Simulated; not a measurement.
# TaTi under changes of volume

One of the cells (17.573 Å³/atom); the others are scaled copies at fixed shape and fractional positions:

```
Ta Ti
1.0
     1.63288   -2.29749    0.00000
     1.63288    2.29749    0.00000
     0.00000    0.00000    4.68413
Ta Ti
1 1
Direct
  0.00000 0.00000 0.00000
  0.50000 0.50000 0.50000
```

The cell comes from a database or a generator and needn't be the stable form of this composition.

| Property | Result |
| --- | --- |
| Program | unnamed code |
| Functional | HSE06 |
| Potentials or basis | built-in PAW |
| Cutoff | 420 eV (not typed: the program's choice for these potentials) |
| k mesh | 6 × 6 × 4 |
| Occupations | fermi-dirac, width 0.05 eV |
| Spin | no spin polarisation |

```csv
volume (Å³/atom),energy over the lowest point (meV/atom),pressure (GPa)
16.518,42.52,12.5
16.870,19.46,8.3
17.221,5.60,4.5
17.573,0.00,1.0
17.924,1.61,-2.0
18.276,?,?
18.627,22.84,-7.3
```

Problem. What does the run at 18.276 Å³/atom give?

Solution. Energy over the lowest point 9.42 meV/atom; pressure -4.8 GPa.

Worked out: A Birch-Murnaghan fit of order 3 (a polynomial in V^(-2/3)) to the other rows has its minimum at 17.67 Å³/atom with B0 = V·E''(V) = 159 GPa and B' = 5.5 at fixed shape and positions, which overstates the stiffness. It gives 9.46 meV/atom at 18.276 Å³/atom, against the run's 9.42, and -dE/dV = -4.9 GPa, against -4.8.

Energies are extrapolated to zero smearing.

Caveats: all runs use coarse meshes; the PAW data sets come from PBE, with cores solved anew for the run's functional, which leaves a small shift of forces and pressure; the thresholds are loose for stress.

Cost: 7 timed runs behind this (HSE06 single point; inputs of 2 atoms) took 16 to 42 s of wall time each (median 21 s), on one NVIDIA H100 GPU, with 2 threads of AMD EPYC 7R13 (Zen 3). The hosts were shared, and the program was a development build.
